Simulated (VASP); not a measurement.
The system is LaS, a slab with vacuum.

```
CELL_PARAMETERS angstrom
4.07550 0.00000 0.00000
0.00000 4.07550 0.00000
0.00000 0.00000 10.60026
ATOMIC_POSITIONS crystal
La 0.50000 0.00000 0.37841
La 0.00000 0.50000 0.62159
S 0.00000 0.50000 0.34544
S 0.50000 0.00000 0.65456
```

```yaml
Program: VASP 6.6.1
Task: single point
Functional: PBE
Potentials_or_basis: VASP PAW PBE potentials, release 64 (La, S)
Cutoff: 520 eV
k_mesh: 7 × 7 × 3
Occupations: fermi-dirac, width 0.05 eV
Spin: no spin polarisation
```

On this cell: largest force 0.040 eV/Å; band gap on the k mesh none (metal or under the smearing width).

The same run follows on a disturbed copy (atoms moved at random, drawn with an rms of 0.05 Å):

```
La S
1.0
     4.07550    0.00000    0.00000
     0.00000    4.07550    0.00000
     0.00000    0.00000   10.60026
La S
2 2
Direct
  0.50145 0.99156 0.37964
  0.99693 0.50721 0.61980
  0.98648 0.50232 0.34503
  0.49738 0.99195 0.65514
```

Q: What does the disturbed cell give?

A: The energy (extrapolated to zero smearing) moves by +7.1 meV/atom; largest force 0.473 eV/Å; band gap on the k mesh none (metal or under the smearing width).

Forces on the atoms (eV/Å):
```
La  -0.362  0.297 -0.060
La   0.007 -0.402  0.100
S    0.353 -0.231 -0.033
S    0.003  0.335 -0.007
```

Of two timed runs behind this (PBE single point; inputs of 4 atoms), the shorter took 84 s of wall time and the longer 4.5 min, on one MPI rank of Intel Xeon 6975P-C (Granite Rapids). Launch command: `mpirun -np 1 vasp_std > vasp.out`. The hosts were shared with other jobs.
